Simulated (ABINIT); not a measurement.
The system is SiTe2.

```
CELL_PARAMETERS angstrom
3.80047 0.00000 0.00000
-1.90024 3.29130 0.00000
0.00000 0.00000 7.07909
ATOMIC_POSITIONS crystal
Te 0.66667 0.33333 0.22659
Te 0.33333 0.66667 0.77341
Si 0.00000 0.00000 0.00000
```

The cell comes from a database or a generator and needn't be the stable form of this composition.

* Program: ABINIT 10.8.3 (patched build)
* Task: relaxation of cell and atoms
* Functional: LDA
* Potentials or basis: PseudoDojo NC SR LDA v0.4.1 standard
* Cutoff: 1088 eV
* k mesh: 6 × 6 × 3
* Occupations: fermi-dirac, width 0.05 eV
* Spin: no spin polarisation

At the start: pressure -2.4 GPa; volume 29.52 Å³/atom.

**Question.** How do energy, volume and symmetry change on relaxing?

**Answer.** Over 14 steps the energy falls by 29.6 meV/atom and the volume is 25.79 Å³/atom (-12.6 %); space group P-3m1 (No. 164, to 0.05 Å).

Step by step:
```tsv
step	energy change (eV)	largest force (eV/Å)	pressure (GPa)	volume (Å³)
1	0.0000	0.0062	-2.44	88.55
2	-0.0101	0.0401	-2.06	87.89
3	-0.0355	0.2871	0.22	84.30
4	-0.0371	0.2529	0.09	84.37
5	-0.0447	0.0907	-0.34	83.95
6	-0.0474	0.0336	-0.34	83.26
7	-0.0488	0.0122	-0.25	82.62
8	-0.0510	0.0226	-0.14	82.10
9	-0.0679	0.0473	0.87	77.96
10	-0.0785	0.0039	1.08	76.67
11	-0.0882	0.0423	0.33	76.97
12	-0.0886	0.0099	-0.01	77.50
13	-0.0887	0.0015	0.00	77.37
14	-0.0887	0.0000	0.00	77.38
```

Final structure:
```
Te Si
1.0
     3.72596    0.00000    0.00000
    -1.86298    3.22677    0.00000
     0.00000    0.00000    6.43634
Te Si
2 1
Direct
  0.66667 0.33333 0.25294
  0.33333 0.66667 0.74706
  0.00000 0.00000 0.00000
```

Time and hardware: the LDA cell relaxation behind this (3 atoms in its input) took 8.9 min (wall time) on 4 MPI ranks of Arm Neoverse V2. Command: `mpirun --bind-to none -np 4 abinit run.abi > log 2>&1`. The host was shared with other jobs.
